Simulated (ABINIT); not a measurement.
# Nb (Im-3m) in ABINIT: a series of runs, part 2 of 2

ABINIT 10.8.3 (patched build). Earlier steps stand in the parts before.

**4. Band structure, WC**

run.abi reads:

```
ndtset 2

pp_dirpath "./"
pseudos "Nb.GGA_PBE-JTH.xml"

acell 3*1.0 Angstrom
rprim
    -1.6639500000     1.6639500000     1.6639500000
     1.6639500000    -1.6639500000     1.6639500000
     1.6639500000     1.6639500000    -1.6639500000
ntypat 1
znucl 41
natom 1
typat 1
xcart
     0.0000000000     0.0000000000     0.0000000000 Angstrom

ecut 408.170794 eV
pawecutdg 30.0

ixc 23

occopt 3
tsmear 0.00183747

nstep 100

iomode 3
prtwf 0
prteig 0
prtebands 0
prtden1 1

kptopt1 1
ngkpt1 11 11 11
nshiftk1 1
shiftk1 0.0 0.0 0.0
nband1 11
tolvrs1 1.0e-9

iscf2 -2
getden2 1
nband2 15
nbdbuf2 2
tolwfr2 1.0e-12
kptopt2 -5
ndivsm2 6
prteig2 1
prtvol2 -3
kptbounds2
     0.0000000000     0.0000000000     0.0000000000
     0.5000000000    -0.5000000000     0.5000000000
     0.0000000000     0.0000000000     0.5000000000
     0.0000000000     0.0000000000     0.0000000000
     0.2500000000     0.2500000000     0.2500000000
     0.5000000000    -0.5000000000     0.5000000000
```

Potentials or basis: JTH PAW PBE v2.0.

The run is started by

```bash
abinit run.abi > log 2>&1
```

run.abo:

```text
.Version 10.8.3 of ABINIT
 DATASET    1 : space group Im -3 m (#229); Bravais cI (body-center cubic)
================================================================================
 Values of the parameters that define the memory need for DATASET  1.
     intxc =       0    ionmov =       0      iscf =      17    lmnmax =      18
     lnmax =       6     mgfft =      20  mpssoang =       3    mqgrid =    3001
     natom =       1  nloc_mem =       2    nspden =       1   nspinor =       1
    nsppol =       1      nsym =      48    n1xccc =       1    ntypat =       1
    occopt =       3   xclevel =       2
       mpw =         370          nfft =        8000          nkpt =          56
 PAW method is used; the additional fine FFT grid is defined by:
   mgfftf=        30    nfftf =     27000
================================================================================
================================================================================
[... 656 lines left out ...]
 kpt#  33, nband= 15, wtk=  1.00000, kpt=  0.4286 -0.2857  0.4286 (reduced coord)
  -1.49083   -0.63072   -0.63072   -0.61905    0.39165    0.39165    0.54998    0.65760
   0.65760    0.86902    0.86902    0.87270    1.19909    1.19909    1.25699
 kpt#  34, nband= 15, wtk=  1.00000, kpt=  0.4643 -0.3929  0.4643 (reduced coord)
  -1.48970   -0.62999   -0.62999   -0.62669    0.36984    0.36984    0.63851    0.68215
   0.68215    0.83658    0.83658    0.85069    1.18891    1.22659    1.22659
 kpt#  35, nband= 15, wtk=  1.00000, kpt=  0.5000 -0.5000  0.5000 (reduced coord)
  -1.48928   -0.62966   -0.62966   -0.62966    0.36202    0.36202    0.69522    0.69522
   0.69522    0.81975    0.81975    0.81975    1.15673    1.23950    1.23950

== END DATASET(S) ==============================================================
================================================================================

 -outvars: echo values of variables after computation  --------
            acell      1.8897261259E+00  1.8897261259E+00  1.8897261259E+00 Bohr
           etotal1    -5.7567357057E+01
            fcart1    -0.0000000000E+00 -0.0000000000E+00 -0.0000000000E+00
            rprim     -1.6639500000E+00  1.6639500000E+00  1.6639500000E+00
                       1.6639500000E+00 -1.6639500000E+00  1.6639500000E+00
                       1.6639500000E+00  1.6639500000E+00 -1.6639500000E+00
           strten1     2.7883993557E-04  2.7883993557E-04  2.7883993557E-04
                       0.0000000000E+00  0.0000000000E+00  0.0000000000E+00
 Calculation completed.
```

Results:

```
Free energy                                           : -1566.4876 eV
Band gap on the k mesh                                : none (metal or under the smearing width)
Valence electrons inside the program's atomic spheres : Nb 10.13 (radii [1.1753] Å)
```

Levels at the corners of the path, in eV from the Fermi level:
```
point  band 3  band 4  band 5  band 6  band 7  band 8  band 9  band 10
    Γ  -29.68  -29.68   -5.85    0.40    0.40    0.40    3.24     3.24
    H  -30.55  -30.55   -3.56   -3.56    5.51    5.51    5.51     8.89
    N  -30.08  -29.69   -3.60   -1.56    2.23    3.25    3.92     6.25
    Γ  -29.68  -29.68   -5.85    0.40    0.40    0.40    3.24     3.24
    P  -30.32  -30.32   -1.04   -1.04   -1.04    4.05    4.05     9.15
    H  -30.55  -30.55   -3.56   -3.56    5.51    5.51    5.51     8.89
```

Caveat: the cutoff is too short for stress, so the log's stress isn't used; the PAW data sets were made with another functional, which shifts forces and pressure a little.

**5. Equation of state, PBEsol**

run.abi reads:

```
# Datasets: one volume each
ndtset 7
getwfk -1
scalecart1 3*0.9795861087
scalecart2 3*0.9864848297
scalecart3 3*0.9932883884
scalecart4 3*1.0000000000
scalecart5 3*1.0066227096
scalecart6 3*1.0131594038
scalecart7 3*1.0196128224

# Pseudopotentials
pp_dirpath "./"
pseudos "Nb.upf"

# Structure
acell 2.8820459413 2.8820459413 2.8820459413 Angstrom
rprim
    -0.5773502692     0.5773502692     0.5773502692
     0.5773502692    -0.5773502692     0.5773502692
     0.5773502692     0.5773502692    -0.5773502692
ntypat 1
znucl 41
natom 1
typat 1
xred
     0.0000000000     0.0000000000     0.0000000000

# Plane-wave basis
ecut 41.0

# k points
kptopt 1
ngkpt 11 11 11
nshiftk 1
shiftk 0.0 0.0 0.0

# Exchange and correlation
ixc -116133

# Bands and occupations
nband 11
occopt 3
tsmear 0.05 eV

# SCF cycle
nstep 100
tolvrs 1.0e-10

# Output
iomode 3
prtwf 1
prtden 0
prteig 0
prtebands 0
```

Potentials or basis: PseudoDojo NC SR PBEsol v0.4 stringent.

The run is started by

```bash
abinit run.abi > log 2>&1
```

run.abo:

```text
.Version 10.8.3 of ABINIT
 DATASET    1 : space group Im -3 m (#229); Bravais cI (body-center cubic)
================================================================================
 Values of the parameters that define the memory need for DATASET  1.
     intxc =       0    ionmov =       0      iscf =       7    lmnmax =       6
     lnmax =       6     mgfft =      32  mpssoang =       3    mqgrid =    3001
     natom =       1  nloc_mem =       1    nspden =       1   nspinor =       1
    nsppol =       1      nsym =      48    n1xccc =    2501    ntypat =       1
    occopt =       3   xclevel =       2
       mpw =        1490          nfft =       32768          nkpt =          56
================================================================================
================================================================================
[... 61 lines left out ...]
 DATASET    7 : space group Im -3 m (#229); Bravais cI (body-center cubic)
================================================================================
 Values of the parameters that define the memory need for DATASET  7.
     intxc =       0    ionmov =       0      iscf =       7    lmnmax =       6
     lnmax =       6     mgfft =      32  mpssoang =       3    mqgrid =    3001
     natom =       1  nloc_mem =       1    nspden =       1   nspinor =       1
    nsppol =       1      nsym =      48    n1xccc =    2501    ntypat =       1
    occopt =       3   xclevel =       2
       mpw =        1674          nfft =       32768          nkpt =          56
================================================================================
================================================================================
[... 1052 lines left out ...]
            acell      5.4462775113E+00  5.4462775113E+00  5.4462775113E+00 Bohr
           etotal1    -6.2251736039E+01
           etotal2    -6.2251826355E+01
           etotal3    -6.2251604141E+01
           etotal4    -6.2251093853E+01
           etotal5    -6.2250320079E+01
           etotal6    -6.2249306055E+01
           etotal7    -6.2248074209E+01
            fcart1    -0.0000000000E+00 -0.0000000000E+00 -0.0000000000E+00
            fcart2    -0.0000000000E+00 -0.0000000000E+00 -0.0000000000E+00
            fcart3    -0.0000000000E+00 -0.0000000000E+00 -0.0000000000E+00
            fcart4    -0.0000000000E+00 -0.0000000000E+00 -0.0000000000E+00
            fcart5    -0.0000000000E+00 -0.0000000000E+00 -0.0000000000E+00
            fcart6    -0.0000000000E+00 -0.0000000000E+00 -0.0000000000E+00
            fcart7    -0.0000000000E+00 -0.0000000000E+00 -0.0000000000E+00
            rprim1    -5.6556430356E-01  5.6556430356E-01  5.6556430356E-01
                       5.6556430356E-01 -5.6556430356E-01  5.6556430356E-01
                       5.6556430356E-01  5.6556430356E-01 -5.6556430356E-01
[... 17 lines left out ...]
                       5.8867373749E-01  5.8867373749E-01 -5.8867373749E-01
           strten1    -1.0087606741E-04 -1.0087606741E-04 -1.0087606741E-04
                       0.0000000000E+00  0.0000000000E+00  0.0000000000E+00
           strten2     3.0062904237E-05  3.0062904237E-05  3.0062904237E-05
                       0.0000000000E+00  0.0000000000E+00  0.0000000000E+00
           strten3     1.5066591688E-04  1.5066591688E-04  1.5066591688E-04
                       0.0000000000E+00  0.0000000000E+00  0.0000000000E+00
           strten4     2.6150089072E-04  2.6150089072E-04  2.6150089072E-04
                       0.0000000000E+00  0.0000000000E+00  0.0000000000E+00
           strten5     3.6271113922E-04  3.6271113922E-04  3.6271113922E-04
                       0.0000000000E+00  0.0000000000E+00  0.0000000000E+00
           strten6     4.5464276150E-04  4.5464276150E-04  4.5464276150E-04
                       0.0000000000E+00  0.0000000000E+00  0.0000000000E+00
           strten7     5.3779009804E-04  5.3779009804E-04  5.3779009804E-04
                       0.0000000000E+00  0.0000000000E+00  0.0000000000E+00
 Calculation completed.
```

Hardware: 1 thread of Intel Xeon Platinum 8259CL at 2.50GHz (Skylake/Cascade Lake), shared host.

What came out:

| Quantity | Value |
| --- | --- |
| Equilibrium volume | 17.61 Å³/atom |
| Bulk modulus | 181 GPa |
| Pressure derivative of the bulk modulus | 3.3 |

Energy against volume, from the lowest point:
| volume (Å³/atom) | energy (meV/atom) |
| --- | --- |
| 17.322 | 2.46 |
| 17.691 | 0.00 |
| 18.060 | 6.05 |
| 18.428 | 19.93 |
| 18.797 | 40.99 |
| 19.165 | 68.58 |
| 19.534 | 102.10 |

Caveat: pressures at fixed basis lie under the slope of the energies.

**6. The reference run**

An earlier run on the cell as given: functional PBE; potentials or basis JTH PAW PBE v2.0; cutoff 435 eV; k mesh 11 × 11 × 11; occupations fermi-dirac, width 0.05 eV; no spin polarisation.

- Pressure: -2.5 GPa
- Band gap on the k mesh: none (metal or under the smearing width)
- Valence electrons inside the program's atomic spheres: Nb 10.13 (radii [1.1753] Å)

**7. The runs side by side**

```csv
task,level,potentials or basis,cutoff (eV),fine-grid cutoff,gap on the mesh (eV)
equation of state,LDA,JTH PAW LDA v2.0,408,816.342 eV,-
equation of state,r2SCAN,JTH PAW PBE v2.0,327,653.073 eV,-
band structure,WC,JTH PAW PBE v2.0,408,816.342 eV,none
equation of state,PBEsol,PseudoDojo NC SR PBEsol v0.4 stringent,1116,-,-
single point,PBE,JTH PAW PBE v2.0,435,870.764 eV,none
```

Alike in all rows: no spin polarisation; cell as given; k mesh 11 × 11 × 11; smearing fermi-dirac 0.05 eV.

Caveats: pressures at fixed basis lie under the slope of the energies (some runs); the PAW data sets were made with another functional, which shifts forces and pressure a little (some runs); the minimum lies near or beyond the end of the volumes run (some runs); the fit is doubtful: noisy points or a state that changes with volume (some runs).

Total energies depend on the potentials used, so only differences within one code and one set of settings carry meaning.

**8. How close it comes**

Step 5. A measured bulk modulus of Nb is 169 GPa (quoted in “Pressure effects on the electronic structure and superconductivity of (TaNb)0.67(HfZrTi)0.33 high entropy alloy”, 2019, arxiv:1910.08312); the calculated 181 GPa misses it by +7.2 %. The fit is for a static lattice scaled at fixed shape and fixed fractional positions.
